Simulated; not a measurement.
**EuS (Fm-3m): scan of the Hubbard U**

Wanted for EuS (Fm-3m): a scan of the Hubbard U.

The COD entry's cell or inner coordinates are ideal or old and differ from later refinements, so a difference from it is no clean test against experiment.

Computed with the Python package of the program. Level of theory: DFT PBE+U, plane waves, PAW.

### 1 The structure

Symmetry: Fm-3m, No. 225, cubic system. Conventional cell: a = 5.957 Å, b = 5.957 Å, c = 5.957 Å, α = 90.00°, β = 90.00°, γ = 90.00°. Eu (site symmetry m-3m) has 6 S at 2.98 Å in its first shell of neighbours. Around S (site symmetry m-3m) lie 6 Eu at 2.98 Å.

The script holds or builds the structure itself.

### 2 Script

The input, plus_u.py:

```python
'''How the states of EuS follow the Hubbard U.'''

import warnings

import dft as az
import numpy as np

SETTINGS = {
    'xc': 'PBE',
    'filling': 'fermi_dirac',
    'sigma': 0.1,
}


def count_gap(report):
    # lowest empty less highest filled band, counting bands; zero where they overlap
    return max(report.get('gap_by_band_count_ev') or 0.0, 0.0)

warnings.simplefilter('ignore', az.DeckWarning)

xtal = (
    az.Lattice.fcc(5.957)
    .space_group(225)
    .atom('Eu', [0.0, 0.0, 0.0])
    .atom('S', [0.5, 0.0, 0.0])
    .primitive()
    .moments(Eu=4.9)
)

calc = xtal.calculation()
calc = calc.functional(SETTINGS['xc'])
calc = calc.kpoints(9)
calc = calc.occupations(SETTINGS['filling'], width=SETTINGS['sigma'])
calc = calc.spin('collinear')
calc = calc.band_table()
rows = []
for u in [1.0, 3.0, 5.0, 7.0]:
    r = calc.hubbard('Eu', 'f', u_eff=u).run(threads=1).report
    shell = r['hubbard']['n_scf']
    rows.append((u, count_gap(r), sum(shell) / len(shell), max(abs(m) for m in r['site_moments_mub']), r['n_iterations']))
print('      U_eff eV  gap by band count eV  Eu f occupation (projector)  largest moment muB      iterations')
for row in rows:
    print(f'{str(row[0]):>14s}  {row[1]:20.3f}  {row[2]:27.4f}  {row[3]:18.3f}  {row[4]:14d}')
print('eigenvalues of the first occupation matrix at the last U, by spin:')
for channel in r['hubbard']['n_eig'][0]:
    print('  ', ' '.join(f'{n:.3f}' for n in channel))
```

### 3 What the engine is handed

The engine receives this input (first run):

```yaml
crystal:
  lattice:
    bravais: fcc
    a: 5.957
  space_group: 225
  atoms:
    - { symbol: Eu, position: [0.0, 0.0, 0.0] }
    - { symbol: S, position: [0.5, 0.0, 0.0] }
  reduce_to_primitive: true
kpoints:
  mp_grid:
    grid: [9, 9, 9]
hamiltonian:
  xc: pbe
  hubbard:
    - { species: Eu, l: f, u_eff: 1.0 }
magnetization:
  spin_polarized: true
  per_species:
    Eu: 4.9
scf:
  occupations:
    method: fermi_dirac
    width: 0.1
output:
  eigenvalues: true
```

### 4 Running it

The run is started by

```sh
python plus_u.py
```

The log of the run:

```text
      U_eff eV  gap by band count eV  Eu f occupation (projector)  largest moment muB      iterations
           1.0                 0.000                       6.8821               6.782              16
           3.0                 0.000                       6.9474               6.832              27
           5.0                 0.505                       6.9768               6.857              36
           7.0                 0.946                       6.9875               6.869              28
eigenvalues of the first occupation matrix at the last U, by spin:
   0.995 0.995 0.995 0.997 0.997 0.997 0.998
   0.000 0.001 0.001 0.001 0.003 0.003 0.003
```

Run time: 5.4 min. Hardware: 1 thread of Intel Xeon Platinum 8488C (Sapphire Rapids), shared host; peak memory 0.53 GiB.

### 5 Inputs of later runs

The engine's inputs for the other runs:

Run 2, against run 1:

```diff
@@ -16 +16 @@
-    - { species: Eu, l: f, u_eff: 1.0 }
+    - { species: Eu, l: f, u_eff: 3.0 }
```

Run 3, against run 1:

```diff
@@ -16 +16 @@
-    - { species: Eu, l: f, u_eff: 1.0 }
+    - { species: Eu, l: f, u_eff: 5.0 }
```

Run 4, against run 1:

```diff
@@ -16 +16 @@
-    - { species: Eu, l: f, u_eff: 1.0 }
+    - { species: Eu, l: f, u_eff: 7.0 }
```

A comment line of the script is reworded here; the code is as run.

### 6 Run by run

The 4 runs, in the order started:

| run | U (eV) | energy (eV/atom) | moment (μB/cell) | SCF cycles | CPU time (s) |
| --- | --- | --- | --- | --- | --- |
| 1 | 1.0 | -4836.4096 | 6.99 | 16 | 9.2 |
| 2 | 3.0 | -4836.3497 | 7.00 | 27 | 76 |
| 3 | 5.0 | -4836.3162 | 7.00 | 36 | 120 |
| 4 | 7.0 | -4836.2943 | 7.00 | 28 | 120 |

Energies are free energies F = E - TS of the smeared occupations. Totals under unlike functionals or potentials can't be compared directly.

### 7 What came out

| quantity | value |
| --- | --- |
| runs compared | 4 |

What this shows: From U = 1 to 7 eV the largest site moment goes from 6.78 to 6.87 μB. Notes:
- Open f shells: with a Hubbard U, without spin-orbit coupling; the state reached hangs on the start and needn't be the lowest.
- Of the deposited cell: the entry's cell lengths or inner coordinates differ somewhat from later room-temperature determinations.
- Shell occupations and the effect of U depend on the projectors; a run with no .spin step is spin-unpolarised, and each U may end in a state that isn't the lowest.
- The script silences the warnings on its input, which a real study should read.
